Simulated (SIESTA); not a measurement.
The system is BiBrO.

```
Bi Br O
1.0
     3.91600    0.00000    0.00000
     0.00000    3.91600    0.00000
     0.00000    0.00000    8.07700
Bi Br O
2 2 2
Direct
  0.50000 0.00000 0.84600
  0.00000 0.50000 0.15400
  0.50000 0.00000 0.34700
  0.00000 0.50000 0.65300
  0.50000 0.50000 0.00000
  0.00000 0.00000 0.00000
```

Base run:

| Property | Result |
| --- | --- |
| Program | SIESTA 5.4.2 |
| Functional | BLYP |
| Potentials or basis | PseudoDojo 0.4 standard (PBE files) |
| Basis | DZP (energy shift 0.003 Ry; two zetas on semicore shells) |
| Grid cutoff | 800 Ry |
| Energy shift | 0.003 Ry |
| k mesh | 7 × 7 × 4 |
| Occupations | fermi-dirac, width 0.05 eV |
| Spin | no spin polarisation |

Its results: band gap on the k mesh 2.14 eV, indirect (least direct gap 2.28 eV); pressure 10.9 GPa; largest force 1.203 eV/Å.

The run is repeated on the same cell with these changes: functional from BLYP to PBEsol; potentials or basis from PseudoDojo 0.4 standard (PBE files) to PseudoDojo 0.4 standard (PBEsol files). What comes out?

Band gap on the k mesh 2.01 eV, indirect (least direct gap 2.18 eV); pressure 2.5 GPa; largest force 0.689 eV/Å.

Caveats: spin-orbit coupling is left out, which as a rule narrows the gap of such compounds by several tenths of an eV; the basis of atomic orbitals isn't converged, which shifts pressures, moduli and gaps; the potentials were made for another functional, which shifts forces and pressure (some runs).

Not every run made on this cell is shown here.

Wall times with 6 atoms in the input: PBEsol band structure, 2.4 min on one thread of Intel Xeon Platinum 8375C (Ice Lake); BLYP band structure, 4.5 min on one thread of Intel Xeon at 2.5 GHz (Skylake/Cascade Lake). Launch command of the longer: `siesta BiBrO.fdf > BiBrO.out 2>&1`. This isn't a like-for-like benchmark. The hosts were shared with other jobs, which can slow a run.
